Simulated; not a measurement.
HfSiSe: the relaxed cell by functional

The starting cell is an entry of the Crystallography Open Database (1964):

```
Hf Si Se
1.0
     3.63000    0.00000    0.00000
     0.00000    3.63000    0.00000
     0.00000    0.00000    8.32000
Hf Si Se
2 2 2
Direct
  0.00000 0.50000 0.25900
  0.50000 0.00000 0.74100
  0.00000 0.00000 0.00000
  0.50000 0.50000 0.00000
  0.00000 0.50000 0.61500
  0.50000 0.00000 0.38500
```

Atoms and cell were relaxed at zero pressure with plane-wave PAW DFT (one set of PAW datasets, made under PBE, for all functionals; 420 eV, r2SCAN 500 eV; 9×9×4 Γ-centred mesh, fermi-dirac occupations of width 0.100 eV; no spin polarisation, no spin-orbit coupling, no dispersion correction), keeping the symmetry (P4/nmm, No. 129).

Which functional gives the smallest cell, and how wide is the spread?

The relaxed conventional cells:

```csv
functional,a (Å),c (Å),volume (Å³/atom)
LDA,3.553,8.161,17.17
PBEsol,3.579,8.237,17.58
PBE,3.605,8.466,18.34
r2SCAN,3.527,9.343,19.37
the entry,3.630,8.320,18.27
```

LDA gives the smallest volume and r2SCAN the largest, 12.8 % more. Against the entry's volume: LDA -6.0 %, PBEsol -3.8 %, PBE +0.4 %, r2SCAN +6.0 %. No verdict is drawn from this: the entry is old or was flagged in a check, so the entry may be off as well as the functionals.

Caveats: each relaxation keeps the start's symmetry, so a distorted cell may lie lower; computed cells are at 0 K with fixed nuclei, while the entry holds thermal expansion, often some tenths of a per cent in volume and more in soft crystals; without dispersion the spacing of weakly bound layers is ill defined.

Time and hardware: 5 timed runs behind this (inputs of 6 atoms) needed 25 s to 1.9 min of wall time each (median 27 s), on 2 threads of AMD EPYC 9R45 (Zen 5). Launch command: `dft run input.yaml --threads 2 --pin off --max-ram 5632MiB --backend cpu --events-out ev --progress --plain --runs-dir out`. The hosts were shared with other jobs. The program was a development build.
